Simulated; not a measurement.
Runs of the program on Nb. The structure is cubic, space group Fm-3m (No. 225). Conventional cell: a = 4.230 Å, b = 4.230 Å, c = 4.230 Å, α = 90.00°, β = 90.00°, γ = 90.00°. Nb (site symmetry m-3m) is surrounded by 12 Nb at 2.99 Å. This isn't the form of Nb at room conditions, which is bcc.

```tsv
task	level	cell	k mesh	smearing	atoms under strain	gap on the mesh (eV)	pressure (GPa)	relaxed volume (Å³/atom)
relaxation of cell and atoms	PBEsol+D3(BJ)	relaxed	11 × 11 × 11	fermi-dirac 0.05 eV	-	none	0.0	17.40
relaxation of cell and atoms	revPBE+D4	relaxed	11 × 11 × 11	fermi-dirac 0.05 eV	-	none	0.0	18.47
relaxation of cell and atoms	PBEsol+D4	relaxed	11 × 11 × 11	fermi-dirac 0.05 eV	-	none	0.0	(c)
single point	PBE	as given	11 × 11 × 11	gaussian 0.025 eV	-	none	-1.9	-
relaxation of cell and atoms	RPBE+D3(BJ)	relaxed	11 × 11 × 11	fermi-dirac 0.05 eV	-	none	0.0	14.91
relaxation of cell and atoms	BLYP+D3(BJ)	relaxed	11 × 11 × 11	fermi-dirac 0.05 eV	-	none	0.0	(a)
relaxation of cell and atoms	PBE+D3(BJ)	relaxed	11 × 11 × 11	fermi-dirac 0.05 eV	-	none	0.0	18.00
single point	PBE	as given	11 × 11 × 11	gaussian 0.026 eV	-	none	-1.9	-
relaxation of cell and atoms	revPBE+D3(BJ)	relaxed	11 × 11 × 11	fermi-dirac 0.05 eV	-	none	0.0	17.62
relaxation of cell and atoms	RPBE+D4	relaxed	11 × 11 × 11	fermi-dirac 0.05 eV	-	none	0.0	18.48
elastic constants	PBEsol	as given	8 × 8 × 8	fermi-dirac 0.05 eV	relaxed	none	(b)	-
relaxation of cell and atoms	PBE+D4	relaxed	11 × 11 × 11	fermi-dirac 0.05 eV	-	none	0.0	18.40
```

Alike in all rows: potentials or basis built-in PAW; no spin polarisation; cutoff (eV) 420.

Fill in the values left out.

(a) 17.67; (b) -7.3; (c) 17.92.

Caveats: the plane-wave basis is chosen anew once the cell has moved, so the energies of steps on either side of that aren't comparable (some runs); pairwise dispersion overbinds metals, which lowers pressure and volume (some runs); the PAW data sets come from PBE, with cores solved anew for the run's functional, which leaves a small shift of forces and pressure (some runs); the volume moved by over 15 % (some runs); the volume moved by -21 % from the deposited cell, more than functionals usually miss (some runs); the cell is more than 3 GPa from zero pressure, which shifts response properties (some runs); the elastic tensor has a negative eigenvalue, so either the cell is unstable as it stands or the mesh is too thin (some runs).

A k mesh can miss the band edges, and the runs leave out spin-orbit coupling on Nb.

A gap of «none» marks a metal or a gap under the smearing width.

Run times: 12 timed runs behind this took 0.58 to 3.7 s of wall time each (median 3.2 s), on 2 threads of Arm Neoverse V1 or Arm Neoverse V2. Of these: PBE single point (2 runs), 0.58 to 0.74 s each; BLYP+D3(BJ) cell relaxation, 2.2 s; PBE+D4 cell relaxation, 3.2 s; PBEsol+D3(BJ) cell relaxation, 3.2 s; RPBE+D4 cell relaxation, 3.3 s; PBEsol elastic-constant run, 3.7 s. Launch command: `dft run input.yaml --threads 2 --pin off --max-ram 5632MiB --backend cpu --events-out ev --progress --plain --runs-dir out`. This isn't a like-for-like benchmark. The hosts were shared, and the program was a development build.
